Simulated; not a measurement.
Crystal: Cr.

```xyz
2
Lattice="2.7140 0.0000 0.0000 -1.3570 2.3504 0.0000 0.0000 0.0000 4.4100" Properties=species:S:1:pos:R:3 pbc="T T T"
Cr    1.3570    0.7835    3.3075
Cr    0.0000    1.5669    1.1025
```

This isn't the form of Cr at room conditions, which is bcc.

Base run:

- Program: an electronic-structure code
- Functional: PBE
- Potentials or basis: all-electron LAPW, scalar-relativistic
- Cutoff: 255 eV (chosen from the basis error)
- Basis error allowed: 0.001 eV/atom
- k mesh: 11 × 11 × 6
- Occupations: fermi-dirac, width 0.05 eV
- Spin: collinear spin, ferromagnetic start
- Starting moments: [3.0, 3.0] μB

Its results: pressure -25.5 GPa; net moment 1.73 μB per cell; site moments Cr +0.83 μB.

The run is repeated on the same cell with these changes: functional from PBE to PBEsol. What comes out?

Pressure -32.1 GPa; net moment 1.65 μB per cell; site moments Cr +0.79 μB.

PBEsol binds more tightly than PBE, so the same cell stands under less pressure.

Caveats: the pressure on the cell as given is tens of GPa (some runs).

Wall-clock times with 2 atoms in the input: PBEsol band structure, 26 s; PBE band structure, 33 s. They ran on 2 threads of AMD EPYC 7R43 (Zen 3). This isn't a like-for-like benchmark. The hosts were shared with other jobs. The program was a development build.
